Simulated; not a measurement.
# In2Ni3S2 (R-3m): notebook

One crystal, In2Ni3S2, is run at these levels: PBE; tasks: single point.

Program: an electronic-structure code. These are calculated values, not measurements. Logs are shortened: lines on timing, memory, paths and dates and some standing lists are left out, and cuts for length are marked.

## (1) The crystal as given

The structure is trigonal, space group R-3m (No. 166). The conventional cell has a = 5.378 Å, b = 5.378 Å, c = 13.482 Å, α = 90.00°, β = 90.00°, γ = 120.00°. In (site symmetry -3m) is surrounded by 6 Ni at 2.73 Å. In (site symmetry -3m) has 6 Ni at 2.69 Å and 2 S at 3.01 Å as nearest neighbours. Around Ni (site symmetry 2/m) lie 2 S at 2.15 Å. S (site symmetry 3m) is surrounded by 3 Ni at 2.15 Å.

The cell is a database's computed one.

## (2) Single point, PBE

input.yaml reads:

```yaml
crystal:
  lattice:
    - [2.6888421947, 1.5524037649, 4.4940345138]
    - [-2.6888421947, 1.5524037649, 4.4940345138]
    - [0.0, -3.1048075298, 4.4940345138]
  atoms:
    - { symbol: In, position: [0.0, 0.0, 0.0] }
    - { symbol: In, position: [0.5, 0.5, 0.5] }
    - { symbol: Ni, position: [0.0, 0.0, 0.5] }
    - { symbol: Ni, position: [0.0, 0.5, 0.0] }
    - { symbol: Ni, position: [0.5, 0.0, 0.0] }
    - { symbol: S, position: [0.27691919, 0.27691919, 0.27691919] }
    - { symbol: S, position: [0.72308081, 0.72308081, 0.72308081] }
hamiltonian:
  xc: pbe
  pseudopotentials: { kind: paw }
kpoints:
  mp_grid: { grid: [6, 6, 6] }
scf:
  occupations: { method: fermi_dirac, width: 0.05 }
output:
  forces: true
  stress: true
  eigenvalues: true
  write_density: true
  write_potential: true
  elf: true
  volumetric_format: npy
```

Potentials or basis: built-in PAW.

Command:

```
$ dft run input.yaml --threads 4 --pin off --max-ram 11264MiB --backend cpu --events-out ev --progress --plain --runs-dir out
```

What it wrote:

```text
Warning: RAYON_NUM_THREADS=4 ignored (pool sized by the plan → 4); use --threads N
Engine: dft, aarch64-unknown-linux-gnu
Pseudopotentials: kind: paw
Pseudopotential: In, paw, valence charge 13, recommended cutoff 420 eV (normal), In.paw
Pseudopotential: Ni, paw, valence charge 18, recommended cutoff 420 eV (normal), Ni.paw
Pseudopotential: S, paw, valence charge 6, recommended cutoff 420 eV (normal), S.paw
Functional definition: PBE
  parameter kappa = 0.804
  parameter beta = 0.06672455060314922
  exchange = pbe_x(kappa = kappa, mu = beta*pi^2/3)
  correlation = pbe_c(beta = beta)
Crystal: 7 atoms, lattice volume = 112.553 Å³
Basis set: ecut = 420 eV, 2163 PW (Γ), exchange–correlation on 80×80×80 points (8 copies of the dense FFT grid, shifted against one another)
Bands: 56, of which v1, the nominal top of the filled ones, is band 46 counted from 1 (45 counted from 0)
Symmetry: 12 space group operations
Space group: R-3m (ITA 166), of the structure as read, at distance tolerance 4.8e-5 Å
k-points: 32 of 216
Non-local potential: In, projectors of the file, l = 0: 2, l = 1: 2, l = 2: 2, l = 3: 2
Non-local potential: Ni, projectors of the file, l = 0: 3, l = 1: 2, l = 2: 3, l = 3: 1
Non-local potential: S, projectors of the file, l = 0: 2, l = 1: 2, l = 2: 2
PAW form: soft (Blöchl's): semilocal exchange-correlation on the pseudo side does not see the compensation charge
PAW one-centre angular grid: In, 590 points (default); XC on 64 Gauss nodes
PAW one-centre angular grid: Ni, 590 points (default); XC on 64 Gauss nodes
PAW one-centre angular grid: S, 110 points (default); XC on 64 Gauss nodes
Initial density: superposition of atomic densities (neutral atoms: chi_scale 0, normalization atom), corrected by the library's trained network
Initial wavefunctions: pseudopotential atomic-orbital guess
Functional: x = pbe(κ = 0.804, μ = 0.2195149727645171), c = pbe(β = 0.06672455060314922)
SCF iter   1: F=—  HF=-30521.850040 eV  |F-HF|=—  |Δ(HF+E_count)|=         —  Δρ=7.02e-3  dr2=2.79e-2  ethr=1.77e-3  ⟨swp⟩=6.2  Hψ=6781  notcnv=0  defer=9
preconditioner: auto → Kerker (q_TF=auto, 2.638 Å⁻¹)  [metal: Δε(μ)=0.020 eV  Ē_g=10.913 eV  σ=0.050 eV  W_gap=0.10  n_scr=26 (ndim 8)  ℏωp=28.9 eV  f_vac=0.000  D(μ)=4.22/eV (n_scr^D=26)]
SCF iter   2: F=—  HF=-30521.842957 eV  |F-HF|=—  |Δ(HF+E_count)|=   7.08e-3  Δρ=2.65e-3  dr2=6.58e-3  ethr=3.04e-5  ⟨swp⟩=2.0  Hψ=3698  notcnv=0  defer=58
SCF iter   3: F=—  HF=-30521.841738 eV  |F-HF|=—  |Δ(HF+E_count)|=   1.22e-3  Δρ=5.30e-4  dr2=7.63e-4  ethr=7.15e-6  ⟨swp⟩=1.2  Hψ=1796  notcnv=0  defer=58
SCF iter   4: F=—  HF=-30521.841540 eV  |F-HF|=—  |Δ(HF+E_count)|=   1.98e-4  Δρ=1.96e-4  dr2=8.34e-5  ethr=8.29e-7  ⟨swp⟩=2.1  Hψ=2589  notcnv=0  defer=58
SCF iter   5: F=—  HF=-30521.841521 eV  |F-HF|=—  |Δ(HF+E_count)|=   1.93e-5  Δρ=4.91e-5  dr2=4.38e-6  ethr=9.07e-8  ⟨swp⟩=2.1  Hψ=2512  notcnv=0  defer=58
SCF iter   6: F=—  HF=-30521.841520 eV  |F-HF|=—  |Δ(HF+E_count)|=   3.30e-7  Δρ=2.77e-5  dr2=7.92e-7  ethr=4.77e-9  ⟨swp⟩=2.0  Hψ=2838  notcnv=0  defer=58
SCF iter   7: F=—  HF=-30521.841520 eV  |F-HF|=—  |Δ(HF+E_count)|=   3.68e-8  Δρ=1.60e-5  dr2=2.59e-7  ethr=8.61e-10  ⟨swp⟩=2.1  Hψ=2397  notcnv=0  defer=58
SCF iter   8: F=-30521.841520 eV  HF=-30521.841520 eV  |F-HF|=7.05e-9  |Δ(HF+E_count)|=   9.38e-9  Δρ=2.79e-6  dr2=1.63e-8  ethr=1.09e-10  ⟨swp⟩=12.8  Hψ=12427  notcnv=0
SCF 1 converged in 8 iterations: F = -30521.841520 eV  dr2 = 1.63e-8
SCF converged after 8 iterations
Free energy (F): -30521.841520 eV
Harris-Foulkes:  -30521.841520 eV  (|F-HF|=7.05e-9)
Internal energy: -30521.808917 eV  (E = F + TS)
E sigma→0 (E₀):  -30521.825218 eV
Entropy (-TS):   -0.032604 eV (-4.658 meV/atom)
Fermi energy:    12.813902 eV
--- Per-component energies (eV) ---
  E_band       = -1073.812337
  E_kinetic    = 1557.192929
  E_local      = -16808.264068  (includes V_loc(G=0)·N_el)
  E_nonlocal   = 2707.678489
  E_hartree    = 7192.061118
  E_xc         = -882.156592
  E_vxc        = -705.570213  (∫ρ·V_xc dr)
  E_paw        = -14408.513223  (= ΣΔE_a)
  E_vpaw       = -2208.963614  (= ΣTr[D̂ρ^β])
  E_aug_tail   = 0.001727  (compensation charges beyond the density's cutoff)
  E_ewald      = -9879.809298
  E_smearing   = -0.032604  (= −TS)
  E_closure    = 0.000000  (closes the sum)
  Σ components = -30521.841520   (vs F -30521.841520, Δ=0.00e0)
--- Forces (eV/Å), atoms counted from 1 ---
  atom   1  In    -0.00000000     0.00000000     0.00000000
  atom   2  In    -0.00000000     0.00000000     0.00000000
  atom   3  Ni     0.00000000    -0.00000000     0.00000000
  atom   4  Ni    -0.00000000    -0.00000000     0.00000000
  atom   5  Ni     0.00000000     0.00000000    -0.00000000
  atom   6  S     -0.00000000     0.00000000     0.34398427
  atom   7  S      0.00000000    -0.00000000    -0.34398427
  max |Σ_I F_I| component: 9.25e-18 eV/Å
--- Stress (GPa, compression-positive) ---
        3.315159       0.000000      -0.000000
        0.000000       3.315159       0.000000
       -0.000000       0.000000       3.669880
  P = ⅓ Tr σ = 3.4334 GPa (34.334 kbar)
--- Band table (eV; the first three rows and the last of 32) ---
  k-point 0: bands = ["-90.5450", "-90.5390", "-90.5390", "-51.3310", "-51.2965", "-51.2965", "-50.8099", "-50.7953", "-50.7953", "-50.7679", "-50.7679", "-50.7633", "-2.0782", "-1.8481", "-1.8481", "-1.8319", "-1.8319", "-1.8018", "-1.7271", "-1.6975", "-1.6975", "-1.6316", "-1.6316", "-0.4566", "5.7741", "6.8302", "6.9691", "6.9691", "8.1086", "8.6135", "9.0860", "9.0860", "10.0326", "10.0326", "10.4976", "10.7141", "10.7141", "10.8936", "11.0140", "11.0140", "11.2183", "11.2183", "11.2831", "11.5063", "11.5063", "12.1041", "12.5315", "12.5315", "13.3340", "13.3829", "16.6428", "16.6428", "17.6925", "17.6925", "18.0833", "21.6028"]
  k-point 1: bands = ["-90.5446", "-90.5393", "-90.5390", "-51.3288", "-51.2984", "-51.2964", "-50.8081", "-50.7949", "-50.7933", "-50.7704", "-50.7688", "-50.7645", "-1.9949", "-1.8691", "-1.8413", "-1.8228", "-1.8208", "-1.7803", "-1.7289", "-1.6961", "-1.6927", "-1.6417", "-1.6415", "-0.5100", "5.7372", "6.7566", "6.9012", "7.0240", "7.9879", "8.4666", "8.7649", "9.1236", "9.9986", "10.0483", "10.3201", "10.5496", "10.7497", "10.7875", "10.8195", "11.0136", "11.1598", "11.2907", "11.3328", "11.5929", "11.7942", "12.3169", "12.7863", "12.8278", "13.6181", "14.2757", "16.5856", "16.8023", "17.0344", "18.0867", "18.2833", "20.9388"]
  k-point 2: bands = ["-90.5437", "-90.5402", "-90.5390", "-51.3234", "-51.3035", "-51.2964", "-50.8042", "-50.7926", "-50.7879", "-50.7771", "-50.7730", "-50.7658", "-1.9377", "-1.8736", "-1.8287", "-1.7943", "-1.7924", "-1.7681", "-1.7353", "-1.6931", "-1.6676", "-1.6671", "-1.4909", "-0.7135", "5.6767", "6.3277", "6.9574", "7.2155", "7.9081", "8.1515", "8.3767", "9.0855", "9.7971", "10.0374", "10.1047", "10.2767", "10.6173", "10.6966", "10.9028", "11.1783", "11.2598", "11.2794", "11.4987", "11.5063", "12.3094", "12.5164", "13.0384", "13.7956", "14.0237", "15.9317", "16.2542", "16.3100", "16.8999", "18.8971", "19.1253", "20.2893"]
  k-point 31: bands = ["-90.5450", "-90.5390", "-90.5390", "-51.3310", "-51.2965", "-51.2965", "-50.8101", "-50.7953", "-50.7953", "-50.7679", "-50.7679", "-50.7633", "-1.9349", "-1.8649", "-1.8124", "-1.8124", "-1.7632", "-1.7632", "-1.7204", "-1.7204", "-1.6837", "-1.6837", "-1.0982", "-1.0969", "5.1147", "6.5057", "7.1842", "7.1842", "8.1140", "8.1140", "8.2330", "9.1310", "9.9652", "9.9652", "10.0654", "10.1098", "10.1098", "10.5109", "11.0179", "11.0179", "11.2672", "11.4801", "11.4801", "12.1030", "12.7071", "12.7071", "13.2882", "13.2882", "14.8415", "16.4656", "16.6805", "16.6805", "16.7564", "18.9580", "18.9580", "19.4026"]
```

Run time: 5.5 s. Hardware: 4 threads of Arm Neoverse V1, shared host; peak memory 0.57 GiB.

What came out:

| Quantity | Value |
| --- | --- |
| Free energy | -30521.8415 eV |
| Pressure | 3.4 GPa |
| Largest force | 0.344 eV/Å |
| Band gap on the k mesh | none (metal or under the smearing width) |

Forces in eV/Å, atoms in the order of the input:
```
In   0.000  0.000  0.000
In   0.000  0.000  0.000
Ni   0.000  0.000  0.000
Ni   0.000  0.000  0.000
Ni   0.000  0.000  0.000
S    0.000  0.000  0.344
S    0.000  0.000 -0.344
```

Caveat: the run has no spin polarisation.

## (3) Single point, PBE, collinear spin, ferromagnetic start

input.yaml reads:

```yaml
crystal:
  lattice:
    - [2.6888421947, 1.5524037649, 4.4940345138]
    - [-2.6888421947, 1.5524037649, 4.4940345138]
    - [0.0, -3.1048075298, 4.4940345138]
  atoms:
    - { symbol: In, position: [0.0, 0.0, 0.0] }
    - { symbol: In, position: [0.5, 0.5, 0.5] }
    - { symbol: Ni, position: [0.0, 0.0, 0.5], spin: 1.0 }
    - { symbol: Ni, position: [0.0, 0.5, 0.0], spin: 1.0 }
    - { symbol: Ni, position: [0.5, 0.0, 0.0], spin: 1.0 }
    - { symbol: S, position: [0.27691919, 0.27691919, 0.27691919] }
    - { symbol: S, position: [0.72308081, 0.72308081, 0.72308081] }
hamiltonian:
  xc: pbe
  pseudopotentials: { kind: paw }
magnetization:
  spin_polarized: true
kpoints:
  mp_grid: { grid: [6, 6, 6] }
scf:
  occupations: { method: fermi_dirac, width: 0.05 }
output:
  forces: true
  stress: true
  eigenvalues: true
```

Potentials or basis: built-in PAW.

Command:

```
$ dft run input.yaml --threads 4 --pin off --max-ram 11264MiB --backend cpu --events-out ev --progress --plain --runs-dir out
```

What it wrote:

```text
Warning: RAYON_NUM_THREADS=4 ignored (pool sized by the plan → 4); use --threads N
[... 5 set-up lines as earlier in the session ...]
[... 77 lines left out ...]
--- Stress (GPa, compression-positive) ---
        3.315256       0.000000      -0.000000
        0.000000       3.315256       0.000000
       -0.000000       0.000000       3.669916
  P = ⅓ Tr σ = 3.4335 GPa (34.335 kbar)
--- Band table (eV; the first three rows and the last of 64) ---
  k-point 0 ↑: bands = ["-90.5449", "-90.5390", "-90.5390", "-51.3309", "-51.2965", "-51.2965", "-50.8099", "-50.7953", "-50.7953", "-50.7679", "-50.7679", "-50.7632", "-2.0781", "-1.8481", "-1.8481", "-1.8319", "-1.8319", "-1.8019", "-1.7271", "-1.6975", "-1.6975", "-1.6316", "-1.6316", "-0.4566", "5.7742", "6.8303", "6.9691", "6.9691", "8.1086", "8.6135", "9.0861", "9.0861", "10.0326", "10.0326", "10.4977", "10.7142", "10.7142", "10.8936", "11.0140", "11.0140", "11.2183", "11.2183", "11.2832", "11.5063", "11.5063", "12.1041", "12.5315", "12.5315", "13.3340", "13.3829", "16.6428", "16.6428", "17.6925", "17.6925", "18.0833", "21.6028", "23.2192"]
  k-point 1 ↑: bands = ["-90.5446", "-90.5393", "-90.5390", "-51.3288", "-51.2984", "-51.2964", "-50.8081", "-50.7949", "-50.7933", "-50.7704", "-50.7687", "-50.7645", "-1.9949", "-1.8692", "-1.8413", "-1.8229", "-1.8209", "-1.7803", "-1.7289", "-1.6961", "-1.6927", "-1.6417", "-1.6415", "-0.5100", "5.7372", "6.7566", "6.9012", "7.0240", "7.9879", "8.4666", "8.7649", "9.1237", "9.9986", "10.0483", "10.3201", "10.5497", "10.7498", "10.7876", "10.8196", "11.0136", "11.1598", "11.2907", "11.3329", "11.5929", "11.7943", "12.3170", "12.7863", "12.8278", "13.6181", "14.2757", "16.5856", "16.8023", "17.0344", "18.0868", "18.2833", "20.9389", "22.2682"]
  k-point 2 ↑: bands = ["-90.5437", "-90.5402", "-90.5390", "-51.3234", "-51.3034", "-51.2963", "-50.8042", "-50.7926", "-50.7879", "-50.7771", "-50.7730", "-50.7657", "-1.9377", "-1.8736", "-1.8287", "-1.7944", "-1.7924", "-1.7681", "-1.7353", "-1.6931", "-1.6676", "-1.6671", "-1.4908", "-0.7135", "5.6767", "6.3277", "6.9574", "7.2155", "7.9081", "8.1515", "8.3767", "9.0855", "9.7972", "10.0375", "10.1047", "10.2768", "10.6173", "10.6966", "10.9028", "11.1783", "11.2599", "11.2795", "11.4987", "11.5064", "12.3095", "12.5164", "13.0384", "13.7956", "14.0237", "15.9317", "16.2542", "16.3100", "16.8999", "18.8971", "19.1254", "20.2893", "20.6703"]
  k-point 31 ↓: bands = ["-90.5449", "-90.5390", "-90.5390", "-51.3309", "-51.2965", "-51.2965", "-50.8101", "-50.7953", "-50.7953", "-50.7679", "-50.7679", "-50.7633", "-1.9349", "-1.8649", "-1.8124", "-1.8124", "-1.7632", "-1.7632", "-1.7203", "-1.7203", "-1.6837", "-1.6837", "-1.0982", "-1.0969", "5.1147", "6.5057", "7.1842", "7.1842", "8.1140", "8.1140", "8.2330", "9.1310", "9.9653", "9.9653", "10.0654", "10.1098", "10.1098", "10.5109", "11.0179", "11.0179", "11.2672", "11.4801", "11.4801", "12.1030", "12.7071", "12.7071", "13.2883", "13.2883", "14.8415", "16.4656", "16.6805", "16.6805", "16.7564", "18.9580", "18.9580", "19.4027", "19.7657"]
```

It took 12 s on 4 threads of Arm Neoverse V1, shared host; peak memory 0.7 GiB.

What came out:

| Property | Result |
| --- | --- |
| Free energy | -30521.8415 eV |
| Pressure | 3.4 GPa |
| Largest force | 0.344 eV/Å |
| Band gap on the k mesh | none (metal or under the smearing width) |
| Net moment | 0.00 μB per cell |
| Absolute moment | 0.00 μB per cell |

Forces on the atoms (eV/Å):
```
In   0.000  0.000  0.000
In   0.000  0.000  0.000
Ni   0.000  0.000  0.000
Ni   0.000  0.000  0.000
Ni   0.000  0.000  0.000
S    0.000  0.000  0.344
S    0.000  0.000 -0.344
```

Caveat: the starting moments weren't kept.
